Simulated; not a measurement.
# In2Se3: how settings move the results

Aim, for In2Se3: sweep the k-point mesh.

Computed with an electronic-structure code (DFT r2SCAN, scalar-relativistic, plane waves, PAW, unless a step's input says otherwise).

1 further run of the same task is left out (set aside as unsound or not needed). Runs told in other sessions of the task aren't counted.

## Step 1: The system as given

Symmetry: P-1, No. 2, triclinic system. The conventional cell has a = 3.975 Å, b = 3.976 Å, c = 9.864 Å, α = 89.81°, β = 89.90°, γ = 60.03°. In (site symmetry 1) has 6 Se at 2.65 to 2.96 Å in its first shell of neighbours. Se (site symmetry -1) has 6 In at 2.96 Å in its first shell of neighbours. Around Se (site symmetry 1) lie 3 In at 2.65 Å.

Cell or atoms stand a little off a more symmetric structure (P-3m1 at a tolerance of 0.3 Å), so results at this geometry aren't those of that ideal crystal.

Coordinates:

```cif
data_structure
_symmetry_space_group_name_H-M 'P 1'
_symmetry_Int_Tables_number 1
_cell_length_a 3.9754
_cell_length_b 3.9757
_cell_length_c 9.8641
_cell_angle_alpha 89.810
_cell_angle_beta 89.905
_cell_angle_gamma 60.029
_cell_volume 135.05
loop_
_atom_site_label
_atom_site_type_symbol
_atom_site_fract_x
_atom_site_fract_y
_atom_site_fract_z
_atom_site_occupancy
In1 In 0.33315 0.33417 0.81037 1
In2 In 0.66685 0.66583 0.18963 1
Se1 Se 0.00000 0.00000 0.00000 1
Se2 Se 0.33344 0.33118 0.32365 1
Se3 Se 0.66656 0.66882 0.67635 1
```

Source of the structure: the Materials Project (structure only). It is taken as it stands there.

## Step 2: The base run, which the others are set against

input.yaml

```yaml
crystal:
  lattice:
    - [3.9754087609, 0.0, 0.0]
    - [1.986098734, 3.4440312671, 0.0]
    - [0.0164400351, 0.028333768, 9.864078364]
  atoms:
    - { symbol: In, position: [0.33315194, 0.33416877, 0.8103707] }
    - { symbol: In, position: [0.66684806, 0.66583123, 0.1896293] }
    - { symbol: Se, position: [0.0, 0.0, 0.0] }
    - { symbol: Se, position: [0.3334388, 0.33118431, 0.32365472] }
    - { symbol: Se, position: [0.6665612, 0.66881569, 0.67634528] }
basis:
  ecutwfc: 500
kpoints:
  mp_grid: { grid: [10, 10, 4] }
hamiltonian:
  xc: r2scan
scf:
  occupations: { method: gaussian, width: 0.02 }
output:
  forces: true
  stress: true
  eigenvalues: true
  populations: true
  write_density: true
  write_potential: true
  elf: true
  volumetric_format: npy
```

Its results, from an earlier run: -5532.2588 eV/atom at zero smearing, pressure -0.06 GPa, largest force 0.020 eV/Å, gap on the mesh 0.54 eV, in 7 SCF cycles and 88 s.

## Step 3: K-point mesh: 1×1×1

input.yaml, as its differences from that of step 2:

```diff
@@ -14,3 +14,3 @@
 kpoints:
-  mp_grid: { grid: [10, 10, 4] }
+  mp_grid: { grid: [1, 1, 1] }
 hamiltonian:
@@ -23,6 +23 @@
   eigenvalues: true
-  populations: true
-  write_density: true
-  write_potential: true
-  elf: true
-  volumetric_format: npy
```

Launch:

```sh
$ dft run input.yaml --threads 1 --pin off --max-ram 2560MiB --backend cpu --events-out ev --progress --plain --runs-dir out
```

Output, cut to the lines that bear on the results:

```text
Warning: RAYON_NUM_THREADS=1 ignored (pool sized by the plan → 1); use --threads N
[...]
Pseudopotentials: kind: paw
Pseudopotential: In, paw, valence charge 13, recommended cutoff 500 eV (meta_gga), In.paw
Pseudopotential: Se, paw, valence charge 16, recommended cutoff 500 eV (meta_gga), Se.paw
Functional definition: r2SCAN
[...]
Crystal: 5 atoms, lattice volume = 135.053 Å³
Basis set: ecut = 500 eV, 3431 PW (Γ), exchange–correlation on 120×120×288 points (64 copies of the dense FFT grid, shifted against one another)
Bands: 45, of which v1, the nominal top of the filled ones, is band 37 counted from 1 (36 counted from 0)
Symmetry: 2 space group operations
Space group: P-1 (ITA 2), of the structure as read, at distance tolerance 5.1e-5 Å
k-points: 1
[...]
SCF iter   1: F=—  HF=-27644.527856 eV  |F-HF|=—  |Δ(HF+E_count)|=         —  Δρ=4.71e-2  dr2=4.81e0  dr2_τ=1.74e-1  ethr=1.77e-3  ⟨swp⟩=6.0  Hψ=174  notcnv=0
[...]
SCF iter   9: F=-27643.631320 eV  HF=-27643.631320 eV  |F-HF|=3.99e-8  |Δ(HF+E_count)|=   1.21e-6  Δρ=5.18e-6  dr2=4.15e-8  dr2_τ=4.54e-9  ethr=1.35e-10  ⟨swp⟩=10.0  Hψ=216  notcnv=0
[...]
SCF converged after 9 iterations
Free energy (F): -27643.631320 eV
[...]
E sigma→0 (E₀):  -27643.631320 eV
Fermi energy:    8.064253 eV
[...]
--- Forces (eV/Å), atoms counted from 1 ---
  atom   1  In     0.00009637     0.00087324     1.21568993
  atom   2  In    -0.00009637    -0.00087324    -1.21568993
  atom   3  Se     0.00000000     0.00000000     0.00000000
  atom   4  Se     0.00062050     0.00248012     1.57650939
  atom   5  Se    -0.00062050    -0.00248012    -1.57650939
[...]
--- Stress (GPa, compression-positive) ---
       29.987766      -0.032370      -0.011086
       -0.032371      30.061665      -0.017310
       -0.011086      -0.017324      13.085994
  P = ⅓ Tr σ = 24.3785 GPa (243.785 kbar)
--- Band table (eV) ---
[...]
```

It took 3.4 s on 1 thread of Intel Xeon 6975P-C (Granite Rapids), shared host; peak memory 0.65 GiB.

Read-out: -5528.7263 eV/atom at zero smearing, pressure 24.38 GPa, largest force 1.577 eV/Å and a gap of 1.24 eV on the mesh.

## Step 4: K-point mesh set to 2×2×1

input.yaml, as its differences from that of step 3:

```diff
@@ -14,3 +14,3 @@
 kpoints:
-  mp_grid: { grid: [1, 1, 1] }
+  mp_grid: { grid: [2, 2, 1] }
 hamiltonian:
```

Launch:

```sh
$ dft run input.yaml --threads 1 --pin off --max-ram 2560MiB --backend cpu --events-out ev --progress --plain --runs-dir out
```

Output, cut to the lines that bear on the results:

```text
Warning: RAYON_NUM_THREADS=1 ignored (pool sized by the plan → 1); use --threads N
[...]
[... 4 set-up lines as earlier in the session ...]
[...]
Crystal: 5 atoms, lattice volume = 135.053 Å³
Basis set: ecut = 500 eV, 3431 PW (Γ), exchange–correlation on 120×120×288 points (64 copies of the dense FFT grid, shifted against one another)
Bands: 45, of which v1, the nominal top of the filled ones, is band 37 counted from 1 (36 counted from 0)
[... 2 set-up lines as earlier in the session ...]
k-points: 4
[...]
SCF iter   1: F=—  HF=-27658.819458 eV  |F-HF|=—  |Δ(HF+E_count)|=         —  Δρ=1.48e-2  dr2=4.12e-1  dr2_τ=3.19e-2  ethr=1.77e-3  ⟨swp⟩=6.0  Hψ=700  notcnv=0
[...]
SCF iter   9: F=-27658.778537 eV  HF=-27658.778537 eV  |F-HF|=5.77e-9  |Δ(HF+E_count)|=   2.39e-7  Δρ=1.66e-6  dr2=5.66e-9  dr2_τ=1.70e-10  ethr=1.35e-10  ⟨swp⟩=6.0  Hψ=748  notcnv=0
[...]
SCF converged after 9 iterations
Free energy (F): -27658.778537 eV
[...]
E sigma→0 (E₀):  -27658.778537 eV
Fermi energy:    7.146456 eV
[...]
--- Forces (eV/Å), atoms counted from 1 ---
  atom   1  In     0.00034758     0.00014697     0.24008021
  atom   2  In    -0.00034758    -0.00014697    -0.24008021
  atom   3  Se     0.00000000     0.00000000     0.00000000
  atom   4  Se     0.00018445     0.00019018    -0.09763150
  atom   5  Se    -0.00018445    -0.00019018     0.09763150
[...]
--- Stress (GPa, compression-positive) ---
        5.812458       0.005992      -0.001350
        0.005992       5.816430      -0.004582
       -0.001350      -0.004582      -0.582561
  P = ⅓ Tr σ = 3.6821 GPa (36.821 kbar)
--- Band table (eV) ---
[...]
```

Run time: 4.4 s. Hardware: 1 thread of Intel Xeon 6975P-C (Granite Rapids), shared host; peak memory 0.69 GiB.

This run gives -5531.7557 eV/atom at zero smearing, pressure 3.68 GPa, largest force 0.240 eV/Å and a gap of 0.55 eV on the mesh.

## Step 5: K-point mesh: 4×4×1

input.yaml, as its differences from that of step 4:

```diff
@@ -14,3 +14,3 @@
 kpoints:
-  mp_grid: { grid: [2, 2, 1] }
+  mp_grid: { grid: [4, 4, 1] }
 hamiltonian:
```

Launch:

```sh
$ dft run input.yaml --threads 1 --pin off --max-ram 2560MiB --backend cpu --events-out ev --progress --plain --runs-dir out
```

Output, cut to the lines that bear on the results:

```text
[...]
SCF converged after 7 iterations
Free energy (F): -27661.072630 eV
[...]
E sigma→0 (E₀):  -27661.072630 eV
Fermi energy:    7.013553 eV
[...]
--- Forces (eV/Å), atoms counted from 1 ---
  atom   1  In     0.00199854     0.00227129     0.02047987
  atom   2  In    -0.00199854    -0.00227129    -0.02047987
  atom   3  Se     0.00000000     0.00000000     0.00000000
  atom   4  Se     0.00128713     0.00179358    -0.09714414
  atom   5  Se    -0.00128713    -0.00179358     0.09714414
[...]
--- Stress (GPa, compression-positive) ---
        0.243304       0.003608       0.000204
        0.003608       0.252495      -0.001053
        0.000204      -0.001053       0.440174
  P = ⅓ Tr σ = 0.3120 GPa (3.120 kbar)
--- Band table (eV; the first three rows and the last of 10) ---
[...]
```

It took 6.1 s on 1 thread of Intel Xeon 6975P-C (Granite Rapids), shared host; peak memory 0.73 GiB.

Read-out: -5532.2145 eV/atom at zero smearing, pressure 0.31 GPa, largest force 0.097 eV/Å and a gap of 0.64 eV on the mesh.

## Step 6: K-point mesh set to 4×4×2

input.yaml, as its differences from that of step 5:

```diff
@@ -14,3 +14,3 @@
 kpoints:
-  mp_grid: { grid: [4, 4, 1] }
+  mp_grid: { grid: [4, 4, 2] }
 hamiltonian:
```

Launch:

```sh
$ dft run input.yaml --threads 1 --pin off --max-ram 2560MiB --backend cpu --events-out ev --progress --plain --runs-dir out
```

Output, cut to the lines that bear on the results:

```text
[...]
SCF converged after 7 iterations
Free energy (F): -27661.170240 eV
[...]
E sigma→0 (E₀):  -27661.170240 eV
Fermi energy:    7.017693 eV
[...]
--- Forces (eV/Å), atoms counted from 1 ---
  atom   1  In     0.00249332     0.00317983     0.03043488
  atom   2  In    -0.00249332    -0.00317983    -0.03043488
  atom   3  Se     0.00000000     0.00000000     0.00000000
  atom   4  Se     0.00167879     0.00239225    -0.00321992
  atom   5  Se    -0.00167879    -0.00239225     0.00321992
[...]
--- Stress (GPa, compression-positive) ---
        0.389904       0.005046      -0.003758
        0.005046       0.394323      -0.007402
       -0.003758      -0.007402      -0.155389
  P = ⅓ Tr σ = 0.2096 GPa (2.096 kbar)
--- Band table (eV; the first three rows and the last of 20) ---
[...]
```

Wall time 8.9 s (1 thread of Intel Xeon 6975P-C (Granite Rapids), shared host); peak memory 0.77 GiB.

This run gives -5532.2340 eV/atom at zero smearing, pressure 0.21 GPa, largest force 0.031 eV/Å and a gap of 0.62 eV on the mesh.

## Step 7: K-point mesh set to 6×6×2

input.yaml, as its differences from that of step 6:

```diff
@@ -14,3 +14,3 @@
 kpoints:
-  mp_grid: { grid: [4, 4, 2] }
+  mp_grid: { grid: [6, 6, 2] }
 hamiltonian:
```

Launch:

```sh
$ dft run input.yaml --threads 1 --pin off --max-ram 2560MiB --backend cpu --events-out ev --progress --plain --runs-dir out
```

Output, cut to the lines that bear on the results:

```text
Warning: RAYON_NUM_THREADS=1 ignored (pool sized by the plan → 1); use --threads N
[...]
[... 4 set-up lines as earlier in the session ...]
[...]
Crystal: 5 atoms, lattice volume = 135.053 Å³
Basis set: ecut = 500 eV, 3431 PW (Γ), exchange–correlation on 120×120×288 points (64 copies of the dense FFT grid, shifted against one another)
Bands: 45, of which v1, the nominal top of the filled ones, is band 37 counted from 1 (36 counted from 0)
[... 2 set-up lines as earlier in the session ...]
k-points: 40 of 72
[...]
SCF iter   1: F=—  HF=-27661.267265 eV  |F-HF|=—  |Δ(HF+E_count)|=         —  Δρ=7.19e-3  dr2=1.00e-1  dr2_τ=1.65e-2  ethr=1.77e-3  ⟨swp⟩=6.5  Hψ=7233  notcnv=0
[...]
SCF iter   7: F=-27661.280620 eV  HF=-27661.280620 eV  |F-HF|=6.78e-8  |Δ(HF+E_count)|=   8.85e-7  Δρ=7.43e-6  dr2=7.02e-8  dr2_τ=1.64e-9  ethr=1.35e-10  ⟨swp⟩=6.7  Hψ=7952  notcnv=0
[...]
SCF converged after 7 iterations
Free energy (F): -27661.280620 eV
[...]
E sigma→0 (E₀):  -27661.280620 eV
Fermi energy:    7.068132 eV
[...]
--- Forces (eV/Å), atoms counted from 1 ---
  atom   1  In     0.00261099     0.00331894     0.02239721
  atom   2  In    -0.00261099    -0.00331894    -0.02239721
  atom   3  Se     0.00000000     0.00000000     0.00000000
  atom   4  Se     0.00166819     0.00239444     0.00227433
  atom   5  Se    -0.00166819    -0.00239444    -0.00227433
[...]
--- Stress (GPa, compression-positive) ---
       -0.023260       0.005116      -0.004312
        0.005116      -0.019116      -0.007938
       -0.004312      -0.007938      -0.046759
  P = ⅓ Tr σ = -0.0297 GPa (-0.297 kbar)
--- Band table (eV; the first three rows and the last of 40) ---
[...]
```

Run time: 16 s. Hardware: 1 thread of Intel Xeon 6975P-C (Granite Rapids), shared host; peak memory 0.84 GiB.

This run gives -5532.2561 eV/atom at zero smearing, pressure -0.03 GPa, largest force 0.023 eV/Å and a gap of 0.51 eV on the mesh.

## Step 8: K-point mesh set to 8×8×4

input.yaml, as its differences from that of step 7:

```diff
@@ -14,3 +14,3 @@
 kpoints:
-  mp_grid: { grid: [6, 6, 2] }
+  mp_grid: { grid: [8, 8, 4] }
 hamiltonian:
```

Launch:

```sh
$ dft run input.yaml --threads 1 --pin off --max-ram 2560MiB --backend cpu --events-out ev --progress --plain --runs-dir out
```

Output, cut to the lines that bear on the results:

```text
[...]
SCF converged after 7 iterations
Free energy (F): -27661.292444 eV
[...]
E sigma→0 (E₀):  -27661.292444 eV
Fermi energy:    7.060853 eV
[...]
--- Forces (eV/Å), atoms counted from 1 ---
  atom   1  In     0.00263164     0.00333976     0.01972470
  atom   2  In    -0.00263164    -0.00333976    -0.01972470
  atom   3  Se     0.00000000     0.00000000     0.00000000
  atom   4  Se     0.00158400     0.00222478     0.00484715
  atom   5  Se    -0.00158400    -0.00222478    -0.00484715
[...]
--- Stress (GPa, compression-positive) ---
       -0.060199       0.005227      -0.004562
        0.005227      -0.056574      -0.008289
       -0.004562      -0.008289      -0.039218
  P = ⅓ Tr σ = -0.0520 GPa (-0.520 kbar)
--- Band table (eV; the first three rows and the last of 132) ---
[...]
```

Wall time 47 s (1 thread of Intel Xeon 6975P-C (Granite Rapids), shared host); peak memory 1.1 GiB.

This run gives -5532.2585 eV/atom at zero smearing, pressure -0.05 GPa, largest force 0.020 eV/Å and a gap of 0.52 eV on the mesh.

## Step 9: K-point mesh: 12×12×4

input.yaml, as its differences from that of step 8:

```diff
@@ -14,3 +14,3 @@
 kpoints:
-  mp_grid: { grid: [8, 8, 4] }
+  mp_grid: { grid: [12, 12, 4] }
 hamiltonian:
@@ -23 +23,5 @@
   eigenvalues: true
+  write_density: true
+  write_potential: true
+  elf: true
+  volumetric_format: npy
```

Launch:

```sh
$ dft run input.yaml --threads 1 --pin off --max-ram 2560MiB --backend cpu --events-out ev --progress --plain --runs-dir out
```

Output, cut to the lines that bear on the results:

```text
Warning: RAYON_NUM_THREADS=1 ignored (pool sized by the plan → 1); use --threads N
[...]
[... 4 set-up lines as earlier in the session ...]
[...]
Crystal: 5 atoms, lattice volume = 135.053 Å³
Basis set: ecut = 500 eV, 3431 PW (Γ), exchange–correlation on 120×120×288 points (64 copies of the dense FFT grid, shifted against one another)
Bands: 45, of which v1, the nominal top of the filled ones, is band 37 counted from 1 (36 counted from 0)
[... 2 set-up lines as earlier in the session ...]
k-points: 292 of 576
[...]
SCF iter   1: F=—  HF=-27661.280843 eV  |F-HF|=—  |Δ(HF+E_count)|=         —  Δρ=7.11e-3  dr2=9.89e-2  dr2_τ=1.63e-2  ethr=1.77e-3  ⟨swp⟩=6.4  Hψ=52425  notcnv=0  defer=6
[...]
SCF iter   7: F=-27661.294259 eV  HF=-27661.294259 eV  |F-HF|=6.90e-8  |Δ(HF+E_count)|=   9.15e-7  Δρ=7.44e-6  dr2=7.29e-8  dr2_τ=1.56e-9  ethr=1.35e-10  ⟨swp⟩=12.4  Hψ=102998  notcnv=0
[...]
SCF converged after 7 iterations
Free energy (F): -27661.294259 eV
[...]
E sigma→0 (E₀):  -27661.294259 eV
Fermi energy:    7.065447 eV
[...]
--- Forces (eV/Å), atoms counted from 1 ---
  atom   1  In     0.00263758     0.00334761     0.01912139
  atom   2  In    -0.00263758    -0.00334761    -0.01912139
  atom   3  Se     0.00000000     0.00000000     0.00000000
  atom   4  Se     0.00158038     0.00222323     0.00515649
  atom   5  Se    -0.00158038    -0.00222323    -0.00515649
[...]
--- Stress (GPa, compression-positive) ---
       -0.069447       0.005241      -0.004620
        0.005241      -0.065860      -0.008348
       -0.004620      -0.008348      -0.034184
  P = ⅓ Tr σ = -0.0565 GPa (-0.565 kbar)
--- Band table (eV; the first three rows and the last of 292) ---
[...]
```

Run time: 2 min. Hardware: 1 thread of Intel Xeon 6975P-C (Granite Rapids), shared host; peak memory 1.7 GiB.

Density in a lattice plane of the grid's cell (edges 3.98 and 9.86 Å, at 0.331 of the third edge), which holds In and Se.

Ten even steps from ' ' (0.01 e/Å³) to '@' (21.98 e/Å³):
```
                    
                    
    ..::::          
    ..++==..        
      ....          
                    
                    
                    
                    
                    
                    
                    
    ..@@++          
    ..@@**          
                    
                    
                    
                    
                    
                    
```
Columns run along the first of these edges and rows up along the second, over one cell in 10 and 20 even steps from the bottom left corner. Atoms in the plane (fractional): In at (0.33, 0.81), Se at (0.33, 0.32).

ELF in the same plane.

Values, 12 rows by 6 columns:
```
0.38 0.15 0.19 0.14 0.36 0.52
0.16 0.20 0.00 0.20 0.16 0.10
0.42 0.22 0.14 0.23 0.41 0.56
0.62 0.20 0.12 0.20 0.59 0.69
0.42 0.05 0.01 0.05 0.41 0.63
0.01 0.11 0.35 0.11 0.02 0.02
0.44 0.83 0.87 0.83 0.43 0.02
0.63 0.73 0.17 0.75 0.61 0.08
0.42 0.75 0.69 0.76 0.43 0.16
0.16 0.28 0.37 0.28 0.16 0.16
0.37 0.07 0.02 0.06 0.36 0.51
0.63 0.19 0.05 0.16 0.64 0.74
```
Columns run along the first of these edges and rows up along the second, over one cell in 6 and 12 even steps from the bottom left corner. Atoms in the plane (fractional): In at (0.33, 0.81), Se at (0.33, 0.32).

Both are smooth fields of the valence electrons: close to the nuclei they are not physical.

Maxima of ELF outside the ion cores: 0.87 beside Se, off the lines to its neighbours, 1.0 Å from Se; 0.81 in the shell around Se, 0.9 Å from Se; 0.81 on the Se–In line, 0.9 Å from Se.

This run gives -5532.2589 eV/atom at zero smearing, pressure -0.06 GPa, largest force 0.020 eV/Å and a gap of 0.51 eV on the mesh.

## Step 10: K-point mesh set to 14×14×6

input.yaml, as its differences from that of step 9:

```diff
@@ -14,3 +14,3 @@
 kpoints:
-  mp_grid: { grid: [12, 12, 4] }
+  mp_grid: { grid: [14, 14, 6] }
 hamiltonian:
```

Launch:

```sh
$ dft run input.yaml --threads 1 --pin off --max-ram 2560MiB --backend cpu --events-out ev --progress --plain --runs-dir out
```

Output, cut to the lines that bear on the results:

```text
[...]
SCF converged after 7 iterations
Free energy (F): -27661.294349 eV
[...]
E sigma→0 (E₀):  -27661.294349 eV
Fermi energy:    7.066207 eV
[...]
--- Forces (eV/Å), atoms counted from 1 ---
  atom   1  In     0.00263820     0.00334844     0.01907164
  atom   2  In    -0.00263820    -0.00334844    -0.01907164
  atom   3  Se     0.00000000     0.00000000     0.00000000
  atom   4  Se     0.00158095     0.00222421     0.00521123
  atom   5  Se    -0.00158095    -0.00222421    -0.00521123
[...]
--- Stress (GPa, compression-positive) ---
       -0.069697       0.005241      -0.004623
        0.005241      -0.066111      -0.008348
       -0.004623      -0.008347      -0.034104
  P = ⅓ Tr σ = -0.0566 GPa (-0.566 kbar)
--- Band table (eV; the first three rows and the last of 592) ---
[...]
```

Wall time 3.8 min (1 thread of Intel Xeon 6975P-C (Granite Rapids), shared host); peak memory 2.5 GiB.

Density in a lattice plane of the grid's cell (edges 3.98 and 9.86 Å, at 0.331 of the third edge), which holds In and Se.

Ten even steps from ' ' (0.01 e/Å³) to '@' (21.98 e/Å³):
```
                    
                    
    ..::::          
    ..++==..        
      ....          
                    
                    
                    
                    
                    
                    
                    
    ..@@++          
    ..@@**          
                    
                    
                    
                    
                    
                    
```
Columns run along the first of these edges and rows up along the second, over one cell in 10 and 20 even steps from the bottom left corner. Atoms in the plane (fractional): In at (0.33, 0.81), Se at (0.33, 0.32).

ELF in the same plane.

Ten even steps from ' ' (0.00) to '@' (0.86):
```
**--........==######
--..::::::....--====
..::::    ::........
::::..    ::::::::::
==::::....::::++****
**--..::::::==######
##--......::++##%%%%
++::        --**####
..            ::====
    ..----..        
..**@@@@@@%%++      
**@@@@@@@@@@%%--    
##@@%%==++@@%%++  ..
##@@##::--%%%%++..::
==%%%%##%%%%##--..::
::++######**==::::..
....::::::..........
--..        ..--====
**--      ..==##%%##
##==..    ..++##%%%%
```
Columns run along the first of these edges and rows up along the second, over one cell in 10 and 20 even steps from the bottom left corner. Atoms in the plane (fractional): In at (0.33, 0.81), Se at (0.33, 0.32).

Both are smooth fields of the valence electrons: close to the nuclei they are not physical.

Maxima of ELF outside the ion cores: 0.87 beside Se, off the lines to its neighbours, 1.0 Å from Se; 0.81 in the shell around Se, 0.9 Å from Se; 0.81 on the Se–In line, 0.9 Å from Se.

This run gives -5532.2589 eV/atom at zero smearing, pressure -0.06 GPa, largest force 0.020 eV/Å and a gap of 0.51 eV on the mesh.

## Step 11: Summary: the k-point mesh

ΔE: energy per atom at zero smearing, less that of the run at 14×14×6. Pressure is positive in compression.

```tsv
mesh	ΔE (meV/atom)	pressure (GPa)	largest change of a force component (eV/Å)	gap on the mesh (eV)	irreducible points	SCF cycles	CPU time
1×1×1	3533	24.38	1.571	1.237	1	9	3.4 s
2×2×1	503	3.68	0.221	0.552	4	9	4.4 s
4×4×1	44.3	0.31	0.102	0.642	10	7	6.1 s
4×4×2	24.8	0.21	0.011	0.622	20	7	8.9 s
6×6×2	2.75	-0.03	0.003	0.506	40	7	16 s
8×8×4	0.38	-0.05	0.001	0.518	132	7	47 s
10×10×4	0.08	-0.06	0.000	0.542	204	7	89 s
12×12×4	0.02	-0.06	0.000	0.508	292	7	2 min
14×14×6	0.00	-0.06	0.000	0.507	592	7	3.8 min
```

CPU times come from a shared host, so they are rough.

## Step 12: Outcome

| quantity | value |
| --- | --- |
| k-point mesh: within 10 and 1 meV/atom of 14×14×6 from | 6×6×2; 8×8×4 |

**Reading.** For the k-point mesh, the energy stays within 1 meV/atom of the reference from 8×8×4 on, at about 0.2 of the reference's time. The reference is only the best run made, not a proven limit. A mesh shows the true gap only if it holds both band edges, so the gap need not fall steadily as the mesh grows. The energy moves one way along this series. Forces stay within 0.01 eV/Å of the reference from 6×6×2 on.

Spin-orbit coupling is left out, though the cell holds In; it can move the gap.
